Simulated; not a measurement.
**AlGaN2: the effect of functional**

The system is AlGaN2.

```
CELL_PARAMETERS angstrom
3.16611 0.00000 0.00000
-1.58306 2.74193 0.00000
0.00000 0.00000 5.13065
ATOMIC_POSITIONS crystal
Ga 0.66667 0.33333 0.49717
Al 0.00000 0.00000 0.99926
N 0.00000 0.00000 0.62816
N 0.66667 0.33333 0.11180
```

The cell comes from a database or a generator and needn't be the stable form of this composition.

The cell isn't the ideal one: volume scaled by 1.02.

Alike in all runs:

* Program: an electronic-structure code
* Task: single point
* Potentials or basis: built-in PAW
* k mesh: 10 × 10 × 5
* Occupations: fermi-dirac, width 0.05 eV
* Spin: no spin polarisation

```tsv
functional	cutoff	gap on the mesh (eV)	pressure (GPa)	largest force (eV/Å)
r2SCAN	500 eV (not typed: the program's choice for these potentials)	3.22	-4.3	0.08
LDA	420 eV (not typed: the program's choice for these potentials)	?	?	?
PBEsol	420 eV (not typed: the program's choice for these potentials)	2.67	-3.6	0.14
```

Q: What does the run with functional LDA give?

A: gap on the mesh 2.75 eV; pressure -8.5 GPa; largest force 0.18 eV/Å.

Caveats: odd divisions of the mesh miss points on the zone boundary, where band edges often lie, so the gap on the mesh can be too wide; the PAW data sets come from PBE, with cores solved anew for the run's functional, which leaves a small shift of forces and pressure.

Wall-clock times with 4 atoms in the input: LDA single point, 2.8 s; PBEsol single point, 3.5 s; r2SCAN single point, 5.3 s. They ran on one thread of Intel Xeon at 2.3 GHz. Launch command: `dft run input.yaml --threads 1 --pin off --max-ram 3584MiB --backend cpu --events-out ev --progress --plain --runs-dir out`. This isn't a like-for-like benchmark. The hosts were shared, so the times are rough. The program was a development build.
